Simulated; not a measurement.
**TlF: input, output and frames of a trajectory**

The calculation used DFT PBEsol, scalar-relativistic, plane waves, PAW. The runs took a 420 eV cutoff, a shifted (0.5, 0.5, 0.5 steps) 2×2×2 mesh and Fermi–Dirac smearing (0.16 eV). The mesh is coarse. Spin–orbit coupling is left out, which can shift energies with elements as heavy as these. No spin polarisation.

16 atoms, starting at 1.06 times the perfect crystal's volume (space group I4/mmm, the cell as given, not relaxed at this level); Nosé–Hoover thermostat at 1800 K, fixed cell; 30 steps of 2 fs. The run is short and not equilibrated.

The run converged.

Command:
```bash
dft run input.yaml --threads 4 --pin off --max-ram 5120MiB --backend cpu --events-out ev --progress --plain --runs-dir out
```

Input:
```yaml
crystal:
  lattice:
    - [7.6899199067, 0.0, 0.0]
    - [0.0, 7.6899199067, 0.0]
    - [-3.8449599534, -3.8449599534, 6.2349324091]
  atoms:
    - { symbol: Tl, position: [0.0, 0.0, 0.5] }
    - { symbol: Tl, position: [0.0, 0.0, 0.0] }
    - { symbol: Tl, position: [0.5, 0.0, 0.5] }
    - { symbol: Tl, position: [0.5, 0.0, 0.0] }
    - { symbol: Tl, position: [0.0, 0.5, 0.5] }
    - { symbol: Tl, position: [0.0, 0.5, 0.0] }
    - { symbol: Tl, position: [0.5, 0.5, 0.5] }
    - { symbol: Tl, position: [0.5, 0.5, 0.0] }
    - { symbol: F, position: [0.25, 0.25, 0.0] }
    - { symbol: F, position: [0.25, 0.25, 0.5] }
    - { symbol: F, position: [0.75, 0.25, 0.0] }
    - { symbol: F, position: [0.75, 0.25, 0.5] }
    - { symbol: F, position: [0.25, 0.75, 0.0] }
    - { symbol: F, position: [0.25, 0.75, 0.5] }
    - { symbol: F, position: [0.75, 0.75, 0.0] }
    - { symbol: F, position: [0.75, 0.75, 0.5] }
basis:
  ecutwfc: 420
kpoints:
  mp_grid: { grid: [2, 2, 2], shift: [0.5, 0.5, 0.5] }
hamiltonian:
  xc: pbesol
scf:
  occupations: { method: fermi_dirac, width: 0.1551 }
  lower_state_search: "off"
  convergence: { dr2_threshold: 1.0e-07 }
output:
  forces: true
  stress: true
md:
  timestep: 2.0
  n_steps: 30
  ensemble: nvt_nose_hoover
  temperature: 1800.0
  initial_velocities: maxwell_boltzmann
  seed: 4894
```

Output (its end):
```
...
SCF converged after 8 iterations
Free energy (F): -96770.448224 eV
Harris-Foulkes:  -96770.448224 eV  (|F-HF|=2.74e-9)
Internal energy: -96770.446715 eV  (E = F + TS)
E sigma→0 (E₀):  -96770.447469 eV
Entropy (-TS):   -0.001508 eV (-0.094 meV/atom)
Fermi energy:    5.920156 eV
--- Per-component energies (eV) ---
  E_band       = -520.659704
  E_kinetic    = 4302.901324
  E_local      = -13396.936641  (includes V_loc(G=0)·N_el)
  E_nonlocal   = 3151.367592
  E_hartree    = 5030.342296
  E_xc         = -2460.660116
  E_vxc        = -1947.688021  (∫ρ·V_xc dr)
  E_paw        = -81673.368745  (= ΣΔE_a)
  E_vpaw       = -2691.003456  (= ΣTr[D̂ρ^β])
  E_aug_tail   = 0.016357  (compensation charges beyond the density's cutoff)
  E_ewald      = -11724.754443
  E_core_change = 0.645661  (= ΣΔE_core)
  E_smearing   = -0.001508  (= −TS)
  E_closure    = 0.000000  (closes the sum)
  Σ components = -96770.448224   (vs F -96770.448224, Δ=0.00e0)
--- Forces (eV/Å), atoms counted from 1 ---
  atom   1  Tl    -0.95852627     0.08799997     0.02287998
  atom   2  Tl    -0.54116030     0.24921527    -1.44795894
  atom   3  Tl     1.05895848     0.32304725     3.16290453
  atom   4  Tl     0.13520921    -0.18707983    -0.17226071
  atom   5  Tl    -1.13337366     0.36875124     0.04977001
  atom   6  Tl    -0.22416048     0.03916761    -0.61310696
  atom   7  Tl     1.17428472     0.30889813     0.30502547
  atom   8  Tl    -0.15102559    -0.41091724    -0.15385746
  atom   9  F     -0.19101952     0.12836604     0.21334635
  atom  10  F     -0.08528360    -0.59088499     0.60631071
  atom  11  F      0.09857227     0.46708781     0.40587949
  atom  12  F      0.06651837    -0.09807023     0.10217039
  atom  13  F      0.20981945    -0.69665717    -2.55486566
  atom  14  F     -0.00988044    -0.32577974     0.06433069
  atom  15  F      0.58891204     0.16957106     0.30162162
  atom  16  F     -0.03786706     0.16726094    -0.29217839
  max |Σ_I F_I| component: 2.39e-5 eV/Å
--- Stress (GPa, compression-positive) ---
        1.210738       0.297507       0.175465
        0.297507       1.415926       0.160807
        0.175465       0.160807       2.025149
  P = ⅓ Tr σ = 1.5506 GPa (15.506 kbar)
--- MD trajectory: 30 steps, t = 0.0 → 60.0 fs ---
  final state: T = 1119.7 K   F+E_penalty+E_count = -96770.44822370 eV   E_kin = 2.170948 eV
  conserved energy: peak-to-peak 9.103e-4 eV (5.689e-5 eV/atom) over 60.0 fs
```

Frames along the run (Å, eV/Å; dE is the potential energy from the first frame):

```xyz
16
Lattice="7.690 0.000 0.000 0.000 7.690 0.000 -3.845 -3.845 6.235" Properties=species:S:1:pos:R:3:forces:R:3 pbc="T T T" time_fs=0.00 dE_eV=0.0000 T_K=1800
Tl   -1.922   -1.922    3.117    0.000    0.000    0.000
Tl    0.000    0.000    0.000    0.000    0.000    0.000
Tl    1.922   -1.922    3.117    0.000    0.000    0.000
Tl    3.845    0.000    0.000    0.000    0.000    0.000
Tl   -1.922    1.922    3.117    0.000    0.000    0.000
Tl    0.000    3.845    0.000    0.000    0.000    0.000
Tl    1.922    1.922    3.117    0.000    0.000    0.000
Tl    3.845    3.845    0.000    0.000    0.000    0.000
F     1.922    1.922    0.000    0.000    0.000    0.000
F     0.000    0.000    3.117    0.000    0.000    0.000
F     5.767    1.922    0.000    0.000    0.000    0.000
F     3.845    0.000    3.117    0.000    0.000    0.000
F     1.922    5.767    0.000    0.000    0.000    0.000
F     0.000    3.845    3.117    0.000    0.000    0.000
F     5.767    5.767    0.000    0.000    0.000    0.000
F     3.845    3.845    3.117    0.000    0.000    0.000
16
Lattice="7.690 0.000 0.000 0.000 7.690 0.000 -3.845 -3.845 6.235" Properties=species:S:1:pos:R:3:forces:R:3 pbc="T T T" time_fs=4.00 dE_eV=0.0172 T_K=1791
Tl   -1.904   -1.925    3.125   -0.079    0.004   -0.006
Tl    0.011   -0.002    0.022   -0.035   -0.001   -0.027
Tl    1.902   -1.919    3.110    0.078   -0.010    0.001
Tl    3.837   -0.005   -0.002    0.030    0.003    0.008
Tl   -1.916    1.929    3.098   -0.071   -0.003   -0.015
Tl    0.009    3.833    0.013   -0.016    0.015   -0.031
Tl    1.910    1.924    3.112    0.075    0.008    0.008
Tl    3.847    3.853   -0.016    0.009   -0.008    0.014
F     1.959    1.909   -0.008   -0.101    0.030   -0.016
F    -0.003    0.060    3.083   -0.014   -0.117   -0.001
F     5.732    1.871   -0.008    0.035    0.112    0.007
F     3.865    0.045    3.148   -0.001   -0.080    0.032
F     1.902    5.797    0.066   -0.042   -0.114    0.042
F     0.006    3.840    3.110    0.012    0.084   -0.031
F     5.715    5.743    0.022    0.112   -0.030    0.028
F     3.837    3.824    3.149    0.008    0.108   -0.012
16
Lattice="7.690 0.000 0.000 0.000 7.690 0.000 -3.845 -3.845 6.235" Properties=species:S:1:pos:R:3:forces:R:3 pbc="T T T" time_fs=10.00 dE_eV=0.1037 T_K=1747
Tl   -1.876   -1.929    3.136   -0.185    0.003   -0.009
Tl    0.026   -0.006    0.054   -0.084    0.026   -0.080
Tl    1.870   -1.914    3.099    0.179   -0.036    0.012
Tl    3.824   -0.012   -0.005    0.068   -0.003    0.007
Tl   -1.906    1.938    3.068   -0.191    0.013   -0.037
Tl    0.021    3.815    0.032   -0.026    0.034   -0.077
Tl    1.892    1.927    3.103    0.209    0.036    0.019
Tl    3.851    3.866   -0.039   -0.002   -0.041    0.028
F     2.012    1.889   -0.019   -0.249    0.074   -0.035
F    -0.007    0.148    3.031   -0.036   -0.304   -0.001
F     5.680    1.796   -0.020    0.086    0.273    0.021
F     3.896    0.111    3.195   -0.001   -0.183    0.079
F     1.871    5.840    0.165   -0.092   -0.286    0.102
F     0.015    3.833    3.099    0.029    0.201   -0.074
F     5.637    5.705    0.055    0.276   -0.060    0.073
F     3.824    3.794    3.195    0.020    0.254   -0.029
16
Lattice="7.690 0.000 0.000 0.000 7.690 0.000 -3.845 -3.845 6.235" Properties=species:S:1:pos:R:3:forces:R:3 pbc="T T T" time_fs=14.00 dE_eV=0.1958 T_K=1699
Tl   -1.858   -1.931    3.143   -0.248   -0.002   -0.006
Tl    0.037   -0.008    0.076   -0.120    0.060   -0.125
Tl    1.849   -1.911    3.092    0.238   -0.055    0.028
Tl    3.816   -0.016   -0.007    0.086   -0.018   -0.002
Tl   -1.899    1.944    3.048   -0.280    0.038   -0.050
Tl    0.030    3.803    0.045   -0.026    0.043   -0.107
Tl    1.880    1.929    3.098    0.312    0.067    0.027
Tl    3.854    3.874   -0.055   -0.030   -0.081    0.030
F     2.045    1.876   -0.027   -0.342    0.102   -0.043
F    -0.010    0.204    2.997   -0.052   -0.433    0.000
F     5.646    1.748   -0.028    0.122    0.371    0.032
F     3.916    0.153    3.227   -0.001   -0.240    0.108
F     1.850    5.866    0.233   -0.114   -0.396    0.136
F     0.021    3.831    3.090    0.039    0.269   -0.097
F     5.589    5.679    0.078    0.387   -0.061    0.105
F     3.816    3.777    3.226    0.027    0.336   -0.038
16
Lattice="7.690 0.000 0.000 0.000 7.690 0.000 -3.845 -3.845 6.235" Properties=species:S:1:pos:R:3:forces:R:3 pbc="T T T" time_fs=18.00 dE_eV=0.3083 T_K=1642
Tl   -1.840   -1.934    3.150   -0.306   -0.008   -0.001
Tl    0.047   -0.011    0.097   -0.161    0.104   -0.179
Tl    1.829   -1.908    3.085    0.292   -0.073    0.056
Tl    3.808   -0.021   -0.009    0.095   -0.041   -0.018
Tl   -1.893    1.950    3.028   -0.377    0.075   -0.062
Tl    0.039    3.791    0.058   -0.023    0.049   -0.136
Tl    1.868    1.931    3.092    0.427    0.105    0.038
Tl    3.856    3.883   -0.070   -0.076   -0.137    0.024
F     2.075    1.864   -0.036   -0.427    0.125   -0.046
F    -0.014    0.256    2.962   -0.068   -0.559    0.002
F     5.613    1.703   -0.035    0.161    0.461    0.048
F     3.937    0.194    3.260   -0.001   -0.286    0.135
F     1.828    5.888    0.301   -0.122   -0.499    0.162
F     0.028    3.830    3.081    0.049    0.323   -0.115
F     5.543    5.653    0.101    0.503   -0.040    0.139
F     3.809    3.763    3.257    0.033    0.402   -0.047
16
Lattice="7.690 0.000 0.000 0.000 7.690 0.000 -3.845 -3.845 6.235" Properties=species:S:1:pos:R:3:forces:R:3 pbc="T T T" time_fs=24.00 dE_eV=0.4998 T_K=1545
Tl   -1.814   -1.937    3.161   -0.388   -0.018    0.012
Tl    0.062   -0.014    0.130   -0.233    0.185   -0.279
Tl    1.799   -1.903    3.074    0.370   -0.093    0.131
Tl    3.796   -0.028   -0.013    0.092   -0.093   -0.050
Tl   -1.885    1.960    2.998   -0.532    0.150   -0.077
Tl    0.051    3.773    0.076   -0.019    0.052   -0.182
Tl    1.850    1.934    3.084    0.612    0.172    0.060
Tl    3.860    3.895   -0.094   -0.183   -0.255   -0.003
F     2.113    1.848   -0.049   -0.530    0.152   -0.042
F    -0.020    0.326    2.910   -0.091   -0.736    0.008
F     5.566    1.644   -0.046    0.220    0.573    0.079
F     3.967    0.250    3.311   -0.002   -0.334    0.169
F     1.792    5.914    0.406   -0.106   -0.633    0.169
F     0.039    3.835    3.066    0.061    0.373   -0.131
F     5.482    5.613    0.139    0.687    0.038    0.197
F     3.797    3.747    3.302    0.041    0.468   -0.061
16
Lattice="7.690 0.000 0.000 0.000 7.690 0.000 -3.845 -3.845 6.235" Properties=species:S:1:pos:R:3:forces:R:3 pbc="T T T" time_fs=28.00 dE_eV=0.6315 T_K=1479
Tl   -1.796   -1.940    3.168   -0.441   -0.022    0.023
Tl    0.072   -0.016    0.151   -0.287    0.242   -0.361
Tl    1.779   -1.900    3.067    0.422   -0.098    0.217
Tl    3.788   -0.033   -0.015    0.080   -0.135   -0.076
Tl   -1.879    1.966    2.978   -0.639    0.207   -0.083
Tl    0.060    3.761    0.089   -0.019    0.051   -0.215
Tl    1.840    1.936    3.079    0.737    0.219    0.081
Tl    3.862    3.903   -0.109   -0.273   -0.353   -0.034
F     2.134    1.839   -0.058   -0.578    0.162   -0.032
F    -0.026    0.365    2.876   -0.102   -0.836    0.015
F     5.537    1.609   -0.052    0.257    0.631    0.107
F     3.987    0.284    3.347   -0.002   -0.351    0.186
F     1.767    5.925    0.478   -0.078   -0.704    0.138
F     0.047    3.842    3.054    0.067    0.380   -0.134
F     5.449    5.587    0.166    0.811    0.118    0.241
F     3.790    3.741    3.331    0.045    0.489   -0.073
16
Lattice="7.690 0.000 0.000 0.000 7.690 0.000 -3.845 -3.845 6.235" Properties=species:S:1:pos:R:3:forces:R:3 pbc="T T T" time_fs=32.00 dE_eV=0.7588 T_K=1416
Tl   -1.779   -1.942    3.175   -0.494   -0.024    0.033
Tl    0.082   -0.018    0.172   -0.344    0.297   -0.455
Tl    1.759   -1.897    3.060    0.476   -0.094    0.348
Tl    3.780   -0.037   -0.017    0.064   -0.178   -0.102
Tl   -1.874    1.973    2.958   -0.744    0.265   -0.086
Tl    0.068    3.749    0.101   -0.022    0.048   -0.250
Tl    1.829    1.938    3.073    0.856    0.262    0.106
Tl    3.864    3.911   -0.125   -0.368   -0.456   -0.076
F     2.150    1.831   -0.068   -0.607    0.168   -0.016
F    -0.032    0.398    2.842   -0.109   -0.916    0.028
F     5.510    1.580   -0.057    0.287    0.671    0.140
F     4.008    0.315    3.385    0.000   -0.355    0.199
F     1.742    5.930    0.551   -0.038   -0.756    0.060
F     0.055    3.852    3.041    0.069    0.365   -0.131
F     5.421    5.561    0.195    0.927    0.212    0.289
F     3.784    3.740    3.360    0.046    0.492   -0.087
16
Lattice="7.690 0.000 0.000 0.000 7.690 0.000 -3.845 -3.845 6.235" Properties=species:S:1:pos:R:3:forces:R:3 pbc="T T T" time_fs=36.00 dE_eV=0.8771 T_K=1358
Tl   -1.762   -1.945    3.183   -0.549   -0.021    0.042
Tl    0.092   -0.020    0.192   -0.399    0.343   -0.561
Tl    1.740   -1.894    3.054    0.535   -0.081    0.545
Tl    3.773   -0.042   -0.019    0.048   -0.217   -0.127
Tl   -1.870    1.980    2.938   -0.844    0.320   -0.084
Tl    0.077    3.738    0.113   -0.031    0.043   -0.290
Tl    1.819    1.941    3.068    0.962    0.299    0.135
Tl    3.866    3.918   -0.141   -0.454   -0.551   -0.124
F     2.161    1.825   -0.077   -0.614    0.169    0.005
F    -0.039    0.423    2.808   -0.111   -0.967    0.050
F     5.485    1.557   -0.062    0.308    0.693    0.179
F     4.028    0.344    3.424    0.004   -0.346    0.205
F     1.716    5.929    0.624    0.008   -0.787   -0.087
F     0.064    3.864    3.027    0.068    0.325   -0.122
F     5.402    5.538    0.227    1.023    0.302    0.337
F     3.777    3.742    3.388    0.046    0.477   -0.106
16
Lattice="7.690 0.000 0.000 0.000 7.690 0.000 -3.845 -3.845 6.235" Properties=species:S:1:pos:R:3:forces:R:3 pbc="T T T" time_fs=42.00 dE_eV=1.0364 T_K=1284
Tl   -1.738   -1.949    3.194   -0.637   -0.007    0.051
Tl    0.106   -0.022    0.222   -0.472    0.385   -0.744
Tl    1.711   -1.889    3.044    0.636   -0.040    1.015
Tl    3.761   -0.050   -0.023    0.035   -0.258   -0.157
Tl   -1.865    1.990    2.907   -0.974    0.383   -0.070
Tl    0.090    3.720    0.131   -0.058    0.036   -0.358
Tl    1.806    1.945    3.060    1.087    0.335    0.184
Tl    3.868    3.929   -0.164   -0.528   -0.644   -0.193
F     2.168    1.818   -0.092   -0.580    0.165    0.045
F    -0.051    0.446    2.757   -0.103   -0.982    0.111
F     5.453    1.532   -0.065    0.312    0.688    0.245
F     4.059    0.381    3.486    0.015   -0.308    0.203
F     1.678    5.916    0.733    0.078   -0.792   -0.492
F     0.078    3.888    3.005    0.058    0.220   -0.097
F     5.388    5.507    0.279    1.091    0.394    0.398
F     3.769    3.752    3.429    0.039    0.425   -0.141
16
Lattice="7.690 0.000 0.000 0.000 7.690 0.000 -3.845 -3.845 6.235" Properties=species:S:1:pos:R:3:forces:R:3 pbc="T T T" time_fs=46.00 dE_eV=1.1358 T_K=1238
Tl   -1.722   -1.951    3.201   -0.701    0.009    0.052
Tl    0.114   -0.023    0.242   -0.509    0.389   -0.882
Tl    1.693   -1.886    3.039    0.714    0.004    1.469
Tl    3.753   -0.056   -0.025    0.039   -0.267   -0.171
Tl   -1.862    1.998    2.887   -1.042    0.408   -0.053
Tl    0.098    3.708    0.142   -0.084    0.032   -0.409
Tl    1.798    1.948    3.055    1.142    0.345    0.216
Tl    3.869    3.935   -0.180   -0.518   -0.653   -0.224
F     2.166    1.815   -0.101   -0.528    0.160    0.078
F    -0.060    0.451    2.724   -0.093   -0.947    0.175
F     5.434    1.522   -0.065    0.292    0.660    0.292
F     4.080    0.403    3.530    0.026   -0.269    0.193
F     1.653    5.899    0.801    0.118   -0.772   -0.912
F     0.089    3.907    2.989    0.046    0.121   -0.073
F     5.390    5.490    0.318    1.067    0.404    0.418
F     3.763    3.764    3.455    0.031    0.375   -0.171
16
Lattice="7.690 0.000 0.000 0.000 7.690 0.000 -3.845 -3.845 6.235" Properties=species:S:1:pos:R:3:forces:R:3 pbc="T T T" time_fs=50.00 dE_eV=1.2347 T_K=1194
Tl   -1.707   -1.954    3.208   -0.770    0.029    0.049
Tl    0.123   -0.023    0.260   -0.534    0.372   -1.032
Tl    1.675   -1.883    3.035    0.804    0.068    2.021
Tl    3.745   -0.062   -0.028    0.055   -0.261   -0.179
Tl   -1.860    2.006    2.866   -1.092    0.416   -0.029
Tl    0.106    3.696    0.154   -0.118    0.031   -0.465
Tl    1.791    1.952    3.050    1.174    0.345    0.247
Tl    3.869    3.941   -0.197   -0.456   -0.617   -0.234
F     2.161    1.813   -0.110   -0.454    0.154    0.114
F    -0.070    0.449    2.693   -0.085   -0.877    0.265
F     5.418    1.518   -0.063    0.255    0.616    0.337
F     4.100    0.423    3.575    0.038   -0.223    0.176
F     1.629    5.876    0.861    0.150   -0.743   -1.438
F     0.099    3.926    2.972    0.032    0.005   -0.043
F     5.400    5.477    0.361    0.983    0.370    0.415
F     3.758    3.778    3.479    0.018    0.318   -0.203
16
Lattice="7.690 0.000 0.000 0.000 7.690 0.000 -3.845 -3.845 6.235" Properties=species:S:1:pos:R:3:forces:R:3 pbc="T T T" time_fs=56.00 dE_eV=1.3707 T_K=1138
Tl   -1.685   -1.958    3.220   -0.882    0.064    0.036
Tl    0.135   -0.024    0.287   -0.548    0.310   -1.277
Tl    1.650   -1.879    3.032    0.955    0.207    2.844
Tl    3.734   -0.070   -0.032    0.099   -0.224   -0.180
Tl   -1.859    2.018    2.835   -1.130    0.398    0.015
Tl    0.119    3.678    0.170   -0.179    0.034   -0.554
Tl    1.783    1.957    3.043    1.186    0.327    0.286
Tl    3.869    3.949   -0.222   -0.287   -0.503   -0.202
F     2.146    1.812   -0.121   -0.308    0.140    0.173
F    -0.086    0.432    2.650   -0.080   -0.720    0.451
F     5.397    1.520   -0.054    0.169    0.530    0.389
F     4.133    0.449    3.646    0.056   -0.147    0.136
F     1.595    5.830    0.929    0.185   -0.709   -2.238
F     0.116    3.955    2.946    0.007   -0.192    0.015
F     5.431    5.462    0.431    0.767    0.258    0.362
F     3.750    3.805    3.513   -0.011    0.226   -0.257
16
Lattice="7.690 0.000 0.000 0.000 7.690 0.000 -3.845 -3.845 6.235" Properties=species:S:1:pos:R:3:forces:R:3 pbc="T T T" time_fs=60.00 dE_eV=1.4256 T_K=1120
Tl   -1.672   -1.960    3.227   -0.959    0.088    0.023
Tl    0.142   -0.024    0.304   -0.541    0.249   -1.448
Tl    1.633   -1.876    3.032    1.059    0.323    3.163
Tl    3.726   -0.077   -0.035    0.135   -0.187   -0.172
Tl   -1.859    2.027    2.815   -1.133    0.369    0.050
Tl    0.127    3.667    0.180   -0.224    0.039   -0.613
Tl    1.778    1.961    3.039    1.174    0.309    0.305
Tl    3.869    3.953   -0.238   -0.151   -0.411   -0.154
F     2.132    1.814   -0.127   -0.191    0.128    0.213
F    -0.098    0.413    2.626   -0.085   -0.591    0.606
F     5.385    1.528   -0.044    0.099    0.467    0.406
F     4.155    0.465    3.695    0.067   -0.098    0.102
F     1.574    5.791    0.953    0.210   -0.697   -2.555
F     0.127    3.973    2.929   -0.010   -0.326    0.064
F     5.459    5.455    0.482    0.589    0.170    0.302
F     3.745    3.825    3.533   -0.038    0.167   -0.292
```

Wall-clock times with 16 atoms in the input: PBEsol single point, 3.9 s; PBEsol dynamics run, 86 s. They ran on 4 threads (processor not recorded). This isn't a like-for-like benchmark. The program was a development build.
